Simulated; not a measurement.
## ZrO2 under changes of volume

One of the cells (10.990 Å³/atom); the others are scaled copies at fixed shape and fractional positions:

```
Zr O
1.0
     0.00000    2.54507    2.54507
     2.54507    0.00000    2.54507
     2.54507    2.54507    0.00000
Zr O
1 2
Direct
  0.00000 0.00000 0.00000
  0.75000 0.75000 0.75000
  0.25000 0.25000 0.25000
```

Measurements of this composition are mostly on another form, of space group No. 14.

* Program: an electronic-structure code
* Functional: PBE
* Potentials or basis: all-electron LAPW, scalar-relativistic
* Cutoff: 313 eV (chosen from the basis error)
* Basis error allowed: 0.001 eV/atom
* k mesh: 9 × 9 × 9
* Occupations: fermi-dirac, width 0.05 eV
* Spin: no spin polarisation

| volume (Å³/atom) | energy over the lowest point (meV/atom) | pressure (GPa) | gap on the mesh (eV) |
| --- | --- | --- | --- |
| 10.331 | ? | ? | ? |
| 10.551 | 26.62 | 14.9 | 3.52 |
| 10.770 | 10.35 | 9.0 | 3.47 |
| 10.990 | 1.72 | 3.7 | 3.41 |
| 11.210 | 0.00 | -1.1 | 3.35 |
| 11.430 | 4.51 | -5.4 | 3.30 |
| 11.650 | 14.64 | -9.3 | 3.24 |

Question: What does the run at 10.331 Å³/atom give?

Answer: Energy over the lowest point 51.38 meV/atom; pressure 21.4 GPa; gap on the mesh 3.58 eV.

Worked out: A Birch-Murnaghan fit of order 3 (a polynomial in V^(-2/3)) to the other rows has its minimum at 11.16 Å³/atom with B0 = V·E''(V) = 236 GPa and B' = 4.4. It gives 51.51 meV/atom at 10.331 Å³/atom, against the run's 51.38, and -dE/dV = 21.5 GPa, against 21.4. A straight line through the other rows of the gap, of slope -2.84 eV per unit of ln V, extrapolates to 3.58 eV, against the run's 3.58.

Energies are extrapolated to zero smearing.

Caveats: an odd mesh through Γ misses points on the zone boundary, where band edges often lie. Spin-orbit coupling on Zr is left out.

Cost: 7 timed runs behind this (PBE single point; inputs of 3 atoms) needed 7.1 to 7.6 s of wall time each (median 7.4 s), on 2 threads of Arm Neoverse V1. Launch command: `dft run input.yaml --threads 2 --pin off --max-ram 6144MiB --backend cpu --events-out ev --progress --plain --runs-dir out`. The hosts were shared, and the program was a development build.
